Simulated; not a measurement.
**From barrier to diffusion: B in Be2C**

Level of theory: DFT PBE, scalar-relativistic, plane waves, PAW. Settings: 420 eV cutoff, 3×3×3 k-mesh, Gaussian smearing of 0.02 eV, no spin polarisation.

Host crystal, relaxed:

```yaml
crystal:
  lattice:
    - [0.00000, 2.16420, 2.16420]
    - [2.16420, 0.00000, 2.16420]
    - [2.16420, 2.16420, 0.00000]
  atoms:
    - { symbol: Be, position: [0.75000, 0.75000, 0.75000] }
    - { symbol: Be, position: [0.25000, 0.25000, 0.25000] }
    - { symbol: C, position: [0.00000, 0.00000, 0.00000] }
```

In a supercell of 24 host sites, B trades places with a neighbouring Be vacancy, moving 1.84 Å. Climbing-image nudged elastic band at fixed cell; the order of the saddle wasn't checked, and the small cell leaves errors of about a tenth of an eV.

```tsv
image	path (Å)	E − E(0) (eV)
0	0.00	0.000
1	0.54	0.204
2	1.09	0.237
3	1.51	0.160
4	1.93	0.000
```

**Question.** What are the barriers forward and back, and what attempt frequency does the shape suggest?

**Answer.** Forward 0.24 eV, back 0.24 eV, the ends being level. For a sinusoidal profile E_b sin²(πx/l), with the B atom alone moving, ν = (1/l)√(E_b/2m) = 5.6×10¹² s⁻¹, within an order of magnitude of the customary 10¹³ s⁻¹; a true prefactor needs the vibrations at the minimum and at the saddle.

**Question.** With ν = 10¹³ s⁻¹, how often does the exchange happen at 300, 600 and 1000 K once atom and vacancy are neighbours, taking the host as solid throughout? Does that give the diffusivity?

**Answer.** k = ν exp(−E_b/k_BT):
| T (K) | k (1/s) | wait (s) |
| --- | --- | --- |
| 300 | 1.1×10⁹ | 9.5×10⁻¹⁰ |
| 600 | 1.0×10¹¹ | 9.8×10⁻¹² |
| 1000 | 6.4×10¹¹ | 1.6×10⁻¹² |

No. The atom can jump only when a vacancy is beside it, so where vacancies are thermal the activation energy of diffusion adds the vacancy's formation energy less any binding to B; where doping, quenching or off-stoichiometry fixes their number, it doesn't. And repeated exchanges only swap the two back and forth: B gets on when the vacancy moves round it by other jumps, which the correlation factor counts. An error of 0.1 eV in the barrier changes k by a factor of 48 at 300 K and 3.2 at 1000 K.

Cost: 1 run of about 4.1 core-minutes, on Arm Neoverse V1 (shared hosts).